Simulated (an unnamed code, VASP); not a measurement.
**GaN in VASP and in the unnamed code**

The input INCAR:

```
ALGO = Normal
EDIFF = 1E-6
ENCUT = 520
GGA = PS
ISIF = 2
ISMEAR = 0
LASPH = True
LCHARG = False
LREAL = False
LWAVE = False
NBANDS = 26
NELM = 100
PREC = Accurate
SIGMA = 0.02
```

KPOINTS

```
k-points
0
Gamma
  12 12 6
```

Contents of POSCAR:

```
GaN
1.0
    3.3346430440      0.0000000000      0.0000000000
   -1.6673215220      2.8878855886      0.0000000000
    0.0000000000      0.0000000000      5.3397325800
Ga N
2 2
Direct
    0.3333333333      0.6666666667      0.0290360046
    0.6666666667      0.3333333333      0.5290360046
    0.3333333333      0.6666666667      0.3459639954
    0.6666666667      0.3333333333      0.8459639954
```

Input for the unnamed code:

```yaml
crystal:
  lattice:
    - [3.334643044, 0.0, 0.0]
    - [-1.667321522, 2.8878855886, 0.0]
    - [0.0, 0.0, 5.33973258]
  atoms:
    - { symbol: Ga, position: [0.3333333333, 0.6666666667, 0.0290360046] }
    - { symbol: Ga, position: [0.6666666667, 0.3333333333, 0.5290360046] }
    - { symbol: "N", position: [0.3333333333, 0.6666666667, 0.3459639954] }
    - { symbol: "N", position: [0.6666666667, 0.3333333333, 0.8459639954] }
basis:
  ecutwfc: 420
kpoints:
  mp_grid: { grid: [12, 12, 6] }
hamiltonian:
  xc: pbesol
scf:
  occupations: { method: gaussian, width: 0.02 }
output:
  forces: true
  stress: true
  eigenvalues: true
```

Alike in both runs: task single point; functional PBEsol; k mesh 12 × 12 × 6; occupations gaussian, width 0.02 eV; no spin polarisation.

|  | VASP | unnamed code |
| --- | --- | --- |
| version | VASP 6.6.1 | unnamed code |
| potentials or method | VASP PAW PBE potentials, release 64 (Ga_d, N) | scalar-relativistic, plane waves, PAW |
| plane-wave cutoff (eV) | 520 | 420 |
| valence electrons in the cell | 36 | 36 |

```tsv
	VASP	unnamed code	unnamed code less VASP
gap on the k mesh at the Fermi level (eV)	0.85	0.84	-0.006
least direct gap on the mesh (eV)	0.85	0.84	-0.006
pressure (GPa)	-4.5	-4.0	+0.43
largest component of the traceless stress (GPa)	31.74	32.55	+0.816
rms of the force components (eV/Å)	3.631	3.699	+0.0682
```

Atom by atom the forces differ by 0.068 eV/Å (rms over components). The functional is the same, so the differences come from potentials, cutoffs and numerics.

Caveats: the PAW data sets were made with another functional, which shifts forces and pressure a little (VASP).

Cost of the runs:

|  | VASP | unnamed code |
| --- | --- | --- |
| wall time | not given | 11 s |
| run on | 1 core | 1 thread |
| processor | Intel Xeon 6975P-C (Granite Rapids) | not recorded |
| launch command | `mpirun -np 1 vasp_std > vasp.out` | `dft run input.yaml --threads 1 --pin off --max-ram 1331MiB --backend cpu --events-out ev --progress --plain --runs-dir out` |

Each run was timed once on a host shared with other jobs, which can slow it. A run may also have computed things that aren't shown. The unnamed code was a development build. These times show the scale of the cost.
